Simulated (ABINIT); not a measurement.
# TiNi (Pm-3m) in ABINIT: a series of runs

One crystal, TiNi, is run at these levels: PBEsol; tasks: single point.

All numbers are computed with ABINIT 10.8.3 (patched build); they aren't measurements. Logs are shortened: lines on timing, memory, paths and dates and some standing lists are left out, and cuts for length are marked. The log counts tension as positive stress, the text compression.

## (1) The structure

Symmetry: Pm-3m, No. 221, cubic system. The conventional cell has a = 2.988 Å, b = 2.988 Å, c = 2.988 Å, α = 90.00°, β = 90.00°, γ = 90.00°. Ni (site symmetry m-3m) has 8 Ti at 2.59 Å as nearest neighbours. Around Ti (site symmetry m-3m) lie 8 Ni at 2.59 Å.

The cell comes from a database or a generator and needn't be the stable form of this composition.

## (2) Single point, PBEsol, collinear spin, ferromagnetic start

run.abi

```
# Pseudopotentials
pp_dirpath "./"
pseudos "Ni.upf, Ti.upf"

# Structure
acell 2.98806613 2.98806613 2.98806613 Angstrom
rprim
     1.0000000000     0.0000000000     0.0000000000
     0.0000000000     1.0000000000     0.0000000000
     0.0000000000     0.0000000000     1.0000000000
ntypat 2
znucl 28 22
natom 2
typat 1 2
xred
     0.0000000000     0.0000000000     0.0000000000
     0.5000000000     0.5000000000     0.5000000000

# Plane-wave basis
ecut 49.0

# k points
kptopt 1
ngkpt 9 9 9
nshiftk 1
shiftk 0.0 0.0 0.0

# Exchange and correlation
ixc -116133

# Bands and occupations
nband 20
occopt 3
tsmear 0.05 eV

# Spin
nsppol 2
spinat
     0.0000000000     0.0000000000     1.0000000000
     0.0000000000     0.0000000000     1.0000000000

# SCF cycle
nstep 100
tolvrs 1.0e-10

# Output
iomode 3
prtwf 0
prtden 0
prteig 0
prtebands 0
enunit 1
```

Potentials or basis: PseudoDojo NC SR PBEsol v0.4.1 standard.

Run with:

```bash
abinit run.abi > log 2>&1
```

run.abo:

```text
.Version 10.8.3 of ABINIT
 Symmetries : space group Pm -3 m (#221); Bravais cP (primitive cubic)
================================================================================
 Values of the parameters that define the memory need of the present run
     intxc =       0    ionmov =       0      iscf =       7    lmnmax =       6
     lnmax =       6     mgfft =      36  mpssoang =       3    mqgrid =    3001
     natom =       2  nloc_mem =       1    nspden =       2   nspinor =       1
    nsppol =       2      nsym =      48    n1xccc =    2501    ntypat =       2
    occopt =       3   xclevel =       2
       mpw =        2978          nfft =       46656          nkpt =          35
================================================================================
================================================================================

--------------------------------------------------------------------------------
------------- Echo of variables that govern the present computation ------------
--------------------------------------------------------------------------------
 -outvars: echo values of preprocessed input variables --------
            acell      5.6466266318E+00  5.6466266318E+00  5.6466266318E+00 Bohr
              amu      5.86900000E+01  4.78800000E+01
             ecut      4.90000000E+01 Hartree
           enunit           1
              ixc     -116133
         kptrlatt        9    0    0      0    9    0      0    0    9
          kptrlen      5.08196397E+01
            natom           2
            nband          20
            ngfft          36      36      36
             nkpt          35
           nspden           2
           nsppol           2
            nstep         100
             nsym          48
           ntypat           2
           occopt           3
           prtden           0
        prtebands           0
           prteig           0
            prtwf           0
          spgroup         221
           spinat      0.0000000000E+00  0.0000000000E+00  1.0000000000E+00
                       0.0000000000E+00  0.0000000000E+00  1.0000000000E+00
           tolvrs      1.00000000E-10
           tsmear      1.83746611E-03 Hartree
            typat      1  2
           xangst      0.0000000000E+00  0.0000000000E+00  0.0000000000E+00
                       1.4940330650E+00  1.4940330650E+00  1.4940330650E+00
            xcart      0.0000000000E+00  0.0000000000E+00  0.0000000000E+00
                       2.8233133159E+00  2.8233133159E+00  2.8233133159E+00
             xred      0.0000000000E+00  0.0000000000E+00  0.0000000000E+00
                       5.0000000000E-01  5.0000000000E-01  5.0000000000E-01
            znucl       28.00000   22.00000

================================================================================

 chkinp: Checking input parameters for consistency.

[... 107 lines left out ...]
 Total magnetization (exact up - dn):                          0.000001

================================================================================

 ----iterations are completed or convergence reached----

 Mean square residual over all n,k,spin=   34.784E-09; max=  20.533E-06
 reduced coordinates (array xred) for    2 atoms
       0.000000000000      0.000000000000      0.000000000000
       0.500000000000      0.500000000000      0.500000000000
 rms dE/dt=  0.0000E+00; max dE/dt=  0.0000E+00; dE/dt below (all hartree)
    1       0.000000000000      0.000000000000      0.000000000000
    2       0.000000000000      0.000000000000      0.000000000000

 cartesian coordinates (angstrom) at end:
    1      0.00000000000000     0.00000000000000     0.00000000000000
    2      1.49403306500000     1.49403306500000     1.49403306500000

 cartesian forces (hartree/bohr) at end:
    1     -0.00000000000000    -0.00000000000000    -0.00000000000000
    2     -0.00000000000000    -0.00000000000000    -0.00000000000000
 frms,max,avg= 0.0000000E+00 0.0000000E+00   0.000E+00  0.000E+00  0.000E+00 h/b

 cartesian forces (eV/Angstrom) at end:
    1     -0.00000000000000    -0.00000000000000    -0.00000000000000
    2     -0.00000000000000    -0.00000000000000    -0.00000000000000
 frms,max,avg= 0.0000000E+00 0.0000000E+00   0.000E+00  0.000E+00  0.000E+00 e/A
 length scales=  5.646626631801  5.646626631801  5.646626631801 bohr
              =  2.988066130000  2.988066130000  2.988066130000 angstroms
 Fermi (or HOMO) energy (eV) =  11.35364   Average Vxc (eV)= -13.01535
 Eigenvalues (   eV  ) for nkpt=  35  k points, SPIN UP:
 kpt#   1, nband= 20, wtk=  0.00137, kpt=  0.0000  0.0000  0.0000 (reduced coord)
 -91.95940  -52.47450  -52.47450  -52.47450  -45.55638  -21.77183  -21.77183  -21.77183
   3.46549    7.41579    7.41579    9.33371    9.33371    9.33371   11.79800   11.79800
  13.98193   13.98193   13.98193   19.96059
 prteigrs : prtvol=0 or 1, do not print more k-points.

 Eigenvalues (   eV  ) for nkpt=  35  k points, SPIN DOWN:
 kpt#   1, nband= 20, wtk=  0.00137, kpt=  0.0000  0.0000  0.0000 (reduced coord)
 -91.95940  -52.47450  -52.47450  -52.47450  -45.55638  -21.77183  -21.77183  -21.77183
   3.46549    7.41579    7.41579    9.33371    9.33371    9.33371   11.79800   11.79800
  13.98193   13.98193   13.98193   19.96060
 prteigrs : prtvol=0 or 1, do not print more k-points.

--- !EnergyTerms
iteration_state     : {dtset: 1, }
comment             : Components of total free energy in Hartree
kinetic             :  1.02097391952137E+02
hartree             :  6.43491087954480E+01
xc                  : -2.98612903730315E+01
Ewald energy        : -1.48255911770368E+02
psp_core            :  5.72225148056426E+00
local_psp           : -1.95089112551514E+02
non_local_psp       : -2.59401889735791E+01
internal            : -2.26977751440344E+02
'-kT*entropy'       : -1.07961248324974E-03
total_energy        : -2.26978831052827E+02
total_energy_eV     : -6.17640864143974E+03
band_energy         : -2.19902982499324E+01
...

 Cartesian components of stress tensor (hartree/bohr^3)
  sigma(1 1)=  1.04693743E-04  sigma(3 2)=  0.00000000E+00
  sigma(2 2)=  1.04693743E-04  sigma(3 1)=  0.00000000E+00
  sigma(3 3)=  1.04693743E-04  sigma(2 1)=  0.00000000E+00

-Cartesian components of stress tensor (GPa)         [Pressure= -3.0802E+00 GPa]
- sigma(1 1)=  3.08019627E+00  sigma(3 2)=  0.00000000E+00
- sigma(2 2)=  3.08019627E+00  sigma(3 1)=  0.00000000E+00
- sigma(3 3)=  3.08019627E+00  sigma(2 1)=  0.00000000E+00

== END DATASET(S) ==============================================================
================================================================================

 -outvars: echo values of variables after computation  --------
            acell      5.6466266318E+00  5.6466266318E+00  5.6466266318E+00 Bohr
           etotal     -2.2697883105E+02
            fcart     -0.0000000000E+00 -0.0000000000E+00 -0.0000000000E+00
                      -0.0000000000E+00 -0.0000000000E+00 -0.0000000000E+00
           strten      1.0469374323E-04  1.0469374323E-04  1.0469374323E-04
                       0.0000000000E+00  0.0000000000E+00  0.0000000000E+00
           xangst      0.0000000000E+00  0.0000000000E+00  0.0000000000E+00
                       1.4940330650E+00  1.4940330650E+00  1.4940330650E+00
             xred      0.0000000000E+00  0.0000000000E+00  0.0000000000E+00
                       5.0000000000E-01  5.0000000000E-01  5.0000000000E-01
 Calculation completed.
```

Run time: 2.2 min. Hardware: 1 thread of Intel Xeon 6975P-C (Granite Rapids), shared host; peak memory 0.14 GiB.

What came out:

```
Free energy                                           : -6176.4086 eV
Pressure                                              : -3.1 GPa
Band gap on the k mesh                                : none (metal or under the smearing width)
Net moment                                            : 0.00 μB per cell
Valence electrons inside the program's atomic spheres : Ni 16.39; Ti 9.50
```

Levels at points of the mesh, in eV from the Fermi level:
Spin up:
| k point | band 13 | band 14 | band 15 | band 16 | band 17 | band 18 |
| --- | --- | --- | --- | --- | --- | --- |
| (0.00, 0.00, 0.00) | -2.02 | -2.02 | 0.44 | 0.44 | 2.63 | 2.63 |
Spin down:
```csv
k point,band 11,band 12,band 13,band 14,band 15,band 16,band 17,band 18,band 19,band 20
"(0.00, 0.00, 0.00)",-3.94,-2.02,-2.02,-2.02,0.44,0.44,2.63,2.63,2.63,8.61
```

Caveat: small starting moments can end in a higher magnetic state in this program.

## (3) Single point, PBEsol, collinear spin, ferromagnetic start

run.abi, as its differences from that of step 2:

```diff
@@ -19,3 +19,3 @@
 # Plane-wave basis
-ecut 49.0
+ecut 52.0
```

Potentials or basis: PseudoDojo NC SR PBEsol v0.4 stringent.

Run with:

```bash
abinit run.abi > log 2>&1
```

run.abo:

```text
.Version 10.8.3 of ABINIT
 Symmetries : space group Pm -3 m (#221); Bravais cP (primitive cubic)
================================================================================
 Values of the parameters that define the memory need of the present run
     intxc =       0    ionmov =       0      iscf =       7    lmnmax =       6
     lnmax =       6     mgfft =      40  mpssoang =       3    mqgrid =    3001
     natom =       2  nloc_mem =       1    nspden =       2   nspinor =       1
    nsppol =       2      nsym =      48    n1xccc =    2501    ntypat =       2
    occopt =       3   xclevel =       2
       mpw =        3240          nfft =       64000          nkpt =          35
================================================================================
================================================================================

--------------------------------------------------------------------------------
------------- Echo of variables that govern the present computation ------------
--------------------------------------------------------------------------------
 -outvars: echo values of preprocessed input variables --------
            acell      5.6466266318E+00  5.6466266318E+00  5.6466266318E+00 Bohr
              amu      5.86900000E+01  4.78800000E+01
             ecut      5.20000000E+01 Hartree
           enunit           1
              ixc     -116133
         kptrlatt        9    0    0      0    9    0      0    0    9
          kptrlen      5.08196397E+01
            natom           2
            nband          20
            ngfft          40      40      40
             nkpt          35
           nspden           2
           nsppol           2
            nstep         100
             nsym          48
           ntypat           2
           occopt           3
           prtden           0
        prtebands           0
           prteig           0
            prtwf           0
          spgroup         221
           spinat      0.0000000000E+00  0.0000000000E+00  1.0000000000E+00
                       0.0000000000E+00  0.0000000000E+00  1.0000000000E+00
           tolvrs      1.00000000E-10
           tsmear      1.83746611E-03 Hartree
            typat      1  2
           xangst      0.0000000000E+00  0.0000000000E+00  0.0000000000E+00
                       1.4940330650E+00  1.4940330650E+00  1.4940330650E+00
[... 132 lines left out ...]
    2      1.49403306500000     1.49403306500000     1.49403306500000

 cartesian forces (hartree/bohr) at end:
    1     -0.00000000000000    -0.00000000000000    -0.00000000000000
    2     -0.00000000000000    -0.00000000000000    -0.00000000000000
 frms,max,avg= 0.0000000E+00 0.0000000E+00   0.000E+00  0.000E+00  0.000E+00 h/b

 cartesian forces (eV/Angstrom) at end:
    1     -0.00000000000000    -0.00000000000000    -0.00000000000000
    2     -0.00000000000000    -0.00000000000000    -0.00000000000000
 frms,max,avg= 0.0000000E+00 0.0000000E+00   0.000E+00  0.000E+00  0.000E+00 e/A
 length scales=  5.646626631801  5.646626631801  5.646626631801 bohr
              =  2.988066130000  2.988066130000  2.988066130000 angstroms
 Fermi (or HOMO) energy (eV) =  11.36327   Average Vxc (eV)= -13.00849
 Eigenvalues (   eV  ) for nkpt=  35  k points, SPIN UP:
 kpt#   1, nband= 20, wtk=  0.00137, kpt=  0.0000  0.0000  0.0000 (reduced coord)
 -91.94595  -52.46591  -52.46591  -52.46591  -45.54651  -21.76199  -21.76199  -21.76199
   3.47246    7.42513    7.42513    9.34472    9.34472    9.34472   11.80837   11.80837
  13.99194   13.99194   13.99194   19.96722
 prteigrs : prtvol=0 or 1, do not print more k-points.

 Eigenvalues (   eV  ) for nkpt=  35  k points, SPIN DOWN:
 kpt#   1, nband= 20, wtk=  0.00137, kpt=  0.0000  0.0000  0.0000 (reduced coord)
 -91.94595  -52.46591  -52.46591  -52.46591  -45.54651  -21.76198  -21.76198  -21.76198
   3.47246    7.42513    7.42513    9.34472    9.34472    9.34472   11.80837   11.80837
  13.99194   13.99194   13.99194   19.96722
 prteigrs : prtvol=0 or 1, do not print more k-points.

--- !EnergyTerms
iteration_state     : {dtset: 1, }
comment             : Components of total free energy in Hartree
kinetic             :  1.04460600697048E+02
hartree             :  6.54808044168757E+01
xc                  : -3.02978868904869E+01
Ewald energy        : -1.48255911770368E+02
psp_core            :  5.64911754438723E+00
local_psp           : -1.98111603855585E+02
non_local_psp       : -2.73070176737998E+01
internal            : -2.28381897531930E+02
'-kT*entropy'       : -1.07869500656355E-03
total_energy        : -2.28382976226937E+02
total_energy_eV     : -6.21461737811787E+03
band_energy         : -2.19795679431432E+01
...

 Cartesian components of stress tensor (hartree/bohr^3)
  sigma(1 1)=  1.05064732E-04  sigma(3 2)=  0.00000000E+00
  sigma(2 2)=  1.05064732E-04  sigma(3 1)=  0.00000000E+00
  sigma(3 3)=  1.05064732E-04  sigma(2 1)=  0.00000000E+00

-Cartesian components of stress tensor (GPa)         [Pressure= -3.0911E+00 GPa]
- sigma(1 1)=  3.09111115E+00  sigma(3 2)=  0.00000000E+00
- sigma(2 2)=  3.09111115E+00  sigma(3 1)=  0.00000000E+00
- sigma(3 3)=  3.09111115E+00  sigma(2 1)=  0.00000000E+00

== END DATASET(S) ==============================================================
================================================================================

 -outvars: echo values of variables after computation  --------
            acell      5.6466266318E+00  5.6466266318E+00  5.6466266318E+00 Bohr
           etotal     -2.2838297623E+02
            fcart     -0.0000000000E+00 -0.0000000000E+00 -0.0000000000E+00
                      -0.0000000000E+00 -0.0000000000E+00 -0.0000000000E+00
           strten      1.0506473234E-04  1.0506473234E-04  1.0506473234E-04
                       0.0000000000E+00  0.0000000000E+00  0.0000000000E+00
           xangst      0.0000000000E+00  0.0000000000E+00  0.0000000000E+00
                       1.4940330650E+00  1.4940330650E+00  1.4940330650E+00
             xred      0.0000000000E+00  0.0000000000E+00  0.0000000000E+00
                       5.0000000000E-01  5.0000000000E-01  5.0000000000E-01
 Calculation completed.
```

Run time: 2.5 min. Hardware: 1 thread of Intel Xeon 6975P-C (Granite Rapids), shared host; peak memory 0.15 GiB.

Results:

```yaml
Free_energy: -6214.6174 eV
Pressure: -3.1 GPa
Band_gap_on_the_k_mesh: none (metal or under the smearing width)
Net_moment: 0.00 μB per cell
Valence_electrons_inside_the_program's_atomic_spheres: Ni 16.37; Ti 9.48
```

Levels at points of the mesh, in eV from the Fermi level:
Spin up:
```csv
k point,band 11,band 12,band 13,band 14,band 15,band 16,band 17,band 18,band 19,band 20
"(0.00, 0.00, 0.00)",-3.94,-2.02,-2.02,-2.02,0.45,0.45,2.63,2.63,2.63,8.60
```
Spin down:
| k point | band 13 | band 14 | band 15 | band 16 | band 17 | band 18 |
| --- | --- | --- | --- | --- | --- | --- |
| (0.00, 0.00, 0.00) | -2.02 | -2.02 | 0.45 | 0.45 | 2.63 | 2.63 |

Caveat: small starting moments can end in a higher magnetic state in this program.

[end of part 1 of 2]
